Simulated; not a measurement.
# YPt₃ under strain

Method: DFT PBEsol, scalar-relativistic, plane waves, PAW. Settings: 420 eV cutoff, 14×14×14 k-mesh, Gaussian smearing of 0.10 eV, no spin polarisation.

Starting point, cell and atoms relaxed:

```
CELL_PARAMETERS angstrom
4.06187 0.00000 0.00000
0.00000 4.06187 0.00000
0.00000 0.00000 4.06187
ATOMIC_POSITIONS crystal
Y 0.00000 0.00000 0.00000
Pt 0.00000 0.50000 0.50000
Pt 0.50000 0.00000 0.50000
Pt 0.50000 0.50000 0.00000
```

Deformation: uniaxial strain along a, with the lengths of b and c and the atoms relaxed and the angles held, all within the symmetry that the strain leaves. Energies are extrapolated to zero smearing. Stress is positive in compression, on the Cartesian axes of the cell above.

Spin–orbit coupling is left out, which can shift energies with elements as heavy as these.

Strains computed: -4.5, -3.0, -1.5, +1.5, +3.0, +4.5 %.

Problem. At which strain does the energy stand 7.9 meV/atom over the relaxed crystal with σxx = -5.22, σyy = 0.00, σzz = 0.00 GPa?

Solution. +3.0 %.

Wall-clock times with 4 atoms in the input, where recorded: PBEsol single point, 12 s; PBEsol cell relaxation (6 runs), 2.5 to 3.1 min each. They ran on one thread of Arm Neoverse V2. Each time covers all that its run computed. The hosts were shared, and the program was a development build.
